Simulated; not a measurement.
LuHg under changes of volume

One of the cells (23.464 Å³/atom); the others are scaled copies at fixed shape and fractional positions:

```
Hg Lu
1.0
     3.60700    0.00000    0.00000
     0.00000    3.60700    0.00000
     0.00000    0.00000    3.60700
Hg Lu
1 1
Direct
  0.00000 0.00000 0.00000
  0.50000 0.50000 0.50000
```

| Item | Value |
| --- | --- |
| Program | unnamed code |
| Functional | PBE |
| Potentials or basis | built-in PAW |
| Cutoff | 420 eV (not typed: the program's choice for these potentials) |
| k mesh | 7 × 7 × 7 |
| Occupations | fermi-dirac, width 0.05 eV |
| Spin | no spin polarisation |

```tsv
volume (Å³/atom)	energy over the lowest point (meV/atom)	pressure (GPa)
22.056	57.87	8.8
22.526	35.28	6.6
22.995	18.76	4.7
23.464	?	?
23.934	1.66	1.3
24.403	0.00	-0.1
24.872	2.35	-1.4
```

Q: What does the run at 23.464 Å³/atom give?

A: Energy over the lowest point 7.74 meV/atom; pressure 2.9 GPa.

Worked out: A Birch-Murnaghan fit of order 3 (a polynomial in V^(-2/3)) to the other rows has its minimum at 24.35 Å³/atom with B0 = V·E''(V) = 72 GPa and B' = 4.4. It gives 7.76 meV/atom at 23.464 Å³/atom, against the run's 7.74, and -dE/dV = 2.9 GPa, against 2.9.

Energies are extrapolated to zero smearing.

Cost: 7 timed runs behind this (PBE single point; inputs of 2 atoms) took 1.5 to 2.9 s of wall time each (median 1.9 s), on 2 threads of Arm Neoverse N1. Launch command: `dft run input.yaml --threads 2 --pin off --max-ram 5120MiB --backend cpu --events-out ev --progress --plain --runs-dir out`. The hosts were shared with other jobs. The program was a development build.
